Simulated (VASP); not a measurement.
# CsH (Pm-3m) in VASP: further runs

Runs on CsH. Level: PBE. Tasks: single point.

All numbers are computed with VASP 6.6.1; they aren't measurements. Logs are shortened: lines on timing, memory, paths and dates and some standing lists are left out, and cuts for length are marked.

## 1. Starting point

The structure is cubic, space group Pm-3m (No. 221). Conventional cell: a = 3.818 Å, b = 3.818 Å, c = 3.818 Å, α = 90.00°, β = 90.00°, γ = 90.00°. Cs (site symmetry m-3m) is surrounded by 8 H at 3.31 Å. H (site symmetry m-3m) has 8 Cs at 3.31 Å as nearest neighbours.

The cell comes from a database or a generator and needn't be the stable form of this composition.

## 2. Single point, PBE

INCAR

```
PREC = Accurate
ENCUT = 350
EDIFF = 1E-6
ISMEAR = -1
SIGMA = 0.1
LREAL = False
LASPH = True
NELM = 100
ALGO = Normal
ISIF = 2
LWAVE = False
LCHARG = False
GGA = PE
ADDGRID = False
```

KPOINTS

```
regular mesh
0
Gamma
  3 3 3
```

POSCAR

```
CsH
1.0
    3.8184085400      0.0000000000      0.0000000000
    0.0000000000      3.8184085400      0.0000000000
    0.0000000000      0.0000000000      3.8184085400
Cs H
1 1
Direct
    0.0000000000      0.0000000000      0.0000000000
    0.5000000000      0.5000000000      0.5000000000
```

Potentials or basis: VASP PAW PBE potentials, release 64 (Cs_sv, H).

The run is started by

```bash
cat potpaw_PBE.64/Cs_sv/POTCAR potpaw_PBE.64/H/POTCAR > POTCAR
mpirun -np 1 vasp_std > vasp.out
```

OUTCAR:

```text
PREC = Accurate
   ENCUT = 350
   EDIFF = 1E-6
   ISMEAR = -1
   LREAL = False
   LASPH = True
   NELM = 100
   ISIF = 2
   GGA = PE

 Found      4 irreducible k-points:

 Following reciprocal coordinates:
            Coordinates               Weight
  0.000000  0.000000  0.000000      1.000000
  0.333333  0.000000  0.000000      6.000000
  0.333333  0.333333  0.000000     12.000000
  0.333333  0.333333  0.333333      8.000000
   k-points           NKPTS =      4   k-points in BZ     NKDIM =      4   number of bands    NBANDS=      9
   number of dos      NEDOS =    301   number of ions     NIONS =      2
   total plane-waves  NPLWV =  13824
   dimension x,y,z NGX =    24 NGY =   24 NGZ =   24
   dimension x,y,z NGXF=    48 NGYF=   48 NGZF=   48
   ions per type =               1   1
   NGX,Y,Z   is equivalent  to a cutoff of  10.45, 10.45, 10.45 a.u.
   NGXF,Y,Z  is equivalent  to a cutoff of  20.90, 20.90, 20.90 a.u.
 SYSTEM =  unknown system
   PREC   = accura    normal or accurate (medium, high low for compatibility)
   ISTART =      0    job   : 0-new  1-cont  2-samecut
   ICHARG =      2    charge: 1-file 2-atom 10-const
   ISPIN  =      1    spin polarized calculation?
   LNONCOLLINEAR =      F non collinear calculations
   LSORBIT =      F    spin-orbit coupling
   LASPH  =      T    aspherical Exc in radial PAW
   ENCUT  =  350.0 eV  25.72 Ry    5.07 a.u.   5.82  5.82  5.82*2*pi/ulx,y,z
   NELM   =    100;   NELMIN=  2; NELMDL= -5     # of ELM steps
   EDIFF  = 0.1E-05   stopping-criterion for ELM
   LREAL  =      F    real-space projection
   EDIFFG = 0.1E-04   stopping-criterion for IOM
   NSW    =      0    number of steps for IOM
   IBRION =     -1    ionic relax: 0-MD 1-quasi-New 2-CG
   NFREE  =      0    steps in history (QN), initial steepest desc. (CG)
   ISIF   =      2    stress and relaxation
   ISYM   =      2    0-nonsym 1-usesym 2-fastsym
   POTIM  = 0.5000    time-step for ionic-motion
   TEBEG  =    0.0;   TEEND  =   0.0 temperature during run
   PSTRESS=    0.0 pullay stress
   NELECT =      10.0000    total number of electrons
   NUPDOWN=      -1.0000    fix difference up-down
   EMIN   =  10.00;   EMAX   =-10.00  energy-range for DOS
   EFERMI =   0.00;   METHOD = LEGACY
   ISMEAR =    -1;   SIGMA  =   0.10  broadening in eV -4-tet -1-fermi 0-gaus
   EFERMI_NEDOS =   21; number of points for ismear=-14 and -15
   IALGO  =     38    algorithm
   IMIX   =      4    mixing-type and parameters
     AMIX     =   0.40;   BMIX     =  1.00
     AMIX_MAG =   1.60;   BMIX_MAG =  1.00
  volume/ion in A,a.u.               =      27.84       187.85
  Fermi-wavevector in a.u.,A,eV,Ry     =   0.923689  1.745519 11.608509  0.853201
  Thomas-Fermi vector in A             =   2.049353
   LORBIT       =      0    0 simple, 1 ext, 2 COOP (PROOUT), +10 PAW based schemes
   GGA     = PE    functional components
   LHFCALC =     F    Hartree Fock is set to
   AEXX    =    0.0000 exact exchange contribution
   IVDW    =     0    specifies the selected vdW correction
   LEPSILON=     F    determine dielectric tensor
   LRPA    =     F    only Hartree local field effects (RPA)
 non-spin polarized calculation
  energy-cutoff  :      350.00
  volume of cell :       55.67
 maximum number of plane-waves:       840
 NGX is ok and might be reduce to    24
   NGX = 11   NGY = 11   NGZ = 11

 number of electron      10.0000000 magnetization

 number of electron       9.9999991 magnetization

 Free energy of the ion-electron system (eV)
  ---------------------------------------------------
  ext. energy  EPLUGINS =         0.00000000
  ---------------------------------------------------
  free energy    TOTEN  =        -4.44207094 eV

  energy without entropy =       -4.44207094  energy(sigma->0) =       -4.44207094

 E-fermi :   2.0585     XC(G=0):  -7.9438

 val. band max:        0.0656665097   @ k =   0.3333   0.3333   0.3333
 cond. band min:       4.0316631210   @ k =   0.3333   0.0000   0.0000
 fundamental gap:      3.9659966113
 Fermi energy:         2.0585104650

 k-point     1 :       0.0000    0.0000    0.0000
  band No.  band energies     occupation
      1     -21.1195      2.00000
      2      -7.2010      2.00000
      3      -7.2010      2.00000
      4      -7.2010      2.00000
      5      -1.2825      2.00000
      6       4.0560      0.00000
      7       4.0560      0.00000
      8       7.8477      0.00000
      9      10.0984      0.00000

 k-point     2 :       0.3333    0.0000    0.0000
  band No.  band energies     occupation
      1     -21.0040      2.00000
      2      -8.3841      2.00000
      3      -7.0865      2.00000
      4      -7.0865      2.00000
      5      -0.0812      2.00000
      6       4.0317      0.00000
      7       4.6027      0.00000
      8       7.2731      0.00000
      9       7.2731      0.00000

 k-point     3 :       0.3333    0.3333    0.0000
  band No.  band energies     occupation
      1     -20.8927      2.00000
      2      -8.2103      2.00000
      3      -8.1360      2.00000
      4      -6.9797      2.00000
      5      -0.1764      2.00000
      6       4.4165      0.00000
      7       6.6103      0.00000
      8       6.9190      0.00000
      9       7.6961      0.00000

 k-point     4 :       0.3333    0.3333    0.3333
  band No.  band energies     occupation
      1     -20.7848      2.00000
      2      -8.0493      2.00000
      3      -7.9788      2.00000
      4      -7.9788      2.00000
      5       0.0657      2.00000
      6       4.4399      0.00000
      7       4.4399      0.00000
      8       6.1911      0.00000
      9       8.5674      0.00000

------------------------ aborting loop because EDIFF is reached ----------------------------------------

  FORCE on cell =-STRESS in cart. coord.  units (eV):
  Direction    XX          YY          ZZ          XY          YZ          ZX
  --------------------------------------------------------------------------------------
  -------------------------------------------------------------------------------------
  Total        0.0885978      0.0885978      0.0885978     -0.0000000     -0.0000000      0.0000000
  in kB        2.5496835      2.5496835      2.5496835     -0.0000000     -0.0000000      0.0000000
  external PRESSURE =       2.5496835 kB  Pullay stress =       0.0000000 kB

 VOLUME and BASIS-vectors are now :
 -----------------------------------------------------------------------------
  energy-cutoff  :      350.00
  volume of cell :       55.67
      direct lattice vectors                 reciprocal lattice vectors
     3.818408540  0.000000000  0.000000000     0.261889211  0.000000000  0.000000000
     0.000000000  3.818408540  0.000000000     0.000000000  0.261889211  0.000000000
     0.000000000  0.000000000  3.818408540     0.000000000  0.000000000  0.261889211

 POSITION                                       TOTAL-FORCE (eV/Angst)
 -----------------------------------------------------------------------------------
      0.00000      0.00000      0.00000         0.000000      0.000000      0.000000
      1.90920      1.90920      1.90920         0.000000      0.000000      0.000000
 -----------------------------------------------------------------------------------
    total drift:                                0.000000      0.000000      0.000000

  FREE ENERGIE OF THE ION-ELECTRON SYSTEM (eV)
  ---------------------------------------------------
  free  energy   TOTEN  =        -4.4420709426 eV

  energy  without entropy=       -4.4420709355  energy(sigma->0) =       -4.44207094
```

It took 4.5 s on 1 thread of Intel Xeon Platinum 8259CL at 2.50GHz (Skylake/Cascade Lake), shared host; peak memory 0.13 GiB.

These settings aren't checked as converged: the numbers below hold their error.

Results:

```
Free energy            : -4.4421 eV
Pressure               : 0.3 GPa
Band gap on the k mesh : 3.97 eV, indirect (least direct gap 4.11 eV)
```

Caveat: the k mesh is coarse (spacing up to 0.55 Å⁻¹), so the values aren't converged; spin-orbit coupling is left out, which moves the levels of the heavy elements; an odd mesh through Γ misses points on the zone boundary, where band edges often lie.

## 3. Single point, PBE

Changes to INCAR since step 2:

```diff
@@ -1,3 +1,3 @@
 PREC = Accurate
-ENCUT = 350
+ENCUT = 400
 EDIFF = 1E-6
```

KPOINTS is that of step 2.

POSCAR is that of step 2.

Potentials or basis: VASP PAW PBE potentials, release 64 (Cs_sv, H).

The run is started by

```bash
cat potpaw_PBE.64/Cs_sv/POTCAR potpaw_PBE.64/H/POTCAR > POTCAR
mpirun -np 1 vasp_std > vasp.out
```

Wall time 6.6 s (1 thread of Intel Xeon Platinum 8259CL at 2.50GHz (Skylake/Cascade Lake), shared host); peak memory 0.15 GiB.

The run converged, but some of its settings lie outside the range that counts as converged, so its numbers aren't taken as properties of the crystal.

What came out:

```
Free energy            : -4.4443 eV
Pressure               : 0.4 GPa
Band gap on the k mesh : 3.97 eV, indirect (least direct gap 4.11 eV)
```

Caveat: the k mesh is coarse (spacing up to 0.55 Å⁻¹), so the values aren't converged; spin-orbit coupling is left out, which moves the levels of the heavy elements; an odd mesh through Γ misses points on the zone boundary, where band edges often lie.
